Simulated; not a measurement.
# How far is PAW off for NaCuSe?

```
Na Cu Se
1.0
     4.10000    0.00000    0.00000
     0.00000    4.10000    0.00000
     0.00000    0.00000    6.82000
Na Cu Se
2 2 2
Cartesian
  2.0500 0.0000 1.0298
  0.0000 2.0500 5.7902
  0.0000 0.0000 3.4100
  2.0500 2.0500 3.4100
  2.0500 0.0000 4.9309
  0.0000 2.0500 1.8891
```

Atom numbers follow the list: Na1, Na2, Cu3, Cu4, Se5, Se6.

The cell is COD entry 7221370, as deposited and not checked against the literature; nothing was relaxed.

Methods: DFT, PBE, PAW with the program's default frozen-core files, scalar-relativistic; DFT, PBE, all-electron PAW with datasets made for the crystal, scalar-relativistic; DFT, PBE, all-electron LAPW, scalar-relativistic.

For PAW: a Γ-centred 8×8×5 k mesh, Fermi–Dirac smearing of 0.05 eV, cutoff 420 eV, no spin polarisation. The crystal-made all-electron datasets (AE datasets) take a cutoff of 380 eV at this cell. LAPW targets a basis error of 0.5 meV/atom. The runs share mesh, smearing and spin set-up. Plane-wave (PAW) pressures include the program's estimate of the Pulay term.

Stress and pressure are positive in compression.

Levels count from the Fermi level.

```json
{"quantity": "pressure (GPa)", "PAW": "0.26", "AE datasets": "0.28", "LAPW": "0.28"}
{"quantity": "stress xx (GPa)", "PAW": "0.02", "AE datasets": "0.04", "LAPW": "0.04"}
{"quantity": "stress zz (GPa)", "PAW": "0.75", "AE datasets": "0.76", "LAPW": "0.76"}
{"quantity": "force on Na1, z (eV/Å)", "PAW": "0.214", "AE datasets": "0.214", "LAPW": "0.214"}
{"quantity": "force on Se5, z (eV/Å)", "PAW": "-0.049", "AE datasets": "-0.048", "LAPW": "-0.048"}
{"quantity": "highest filled level at A (eV)", "PAW": "-1.243", "AE datasets": "-1.241", "LAPW": "-1.241"}
{"quantity": "lowest empty level at A (eV)", "PAW": "3.334", "AE datasets": "3.334", "LAPW": "3.334"}
{"quantity": "highest filled level at Z (eV)", "PAW": "-0.278", "AE datasets": "-0.278", "LAPW": "-0.278"}
{"quantity": "lowest empty level at Z (eV)", "PAW": "1.861", "AE datasets": "1.863", "LAPW": "1.863"}
{"quantity": "highest filled level at R (eV)", "PAW": "-0.589", "AE datasets": "-0.588", "LAPW": "-0.588"}
{"quantity": "lowest empty level at R (eV)", "PAW": "1.357", "AE datasets": "1.358", "LAPW": "1.358"}
```

Run times: 3 timed runs behind this (inputs of 6 atoms) needed 54 s to 1.7 min of wall time each, on 2 threads (processor not recorded). The program was a development build.
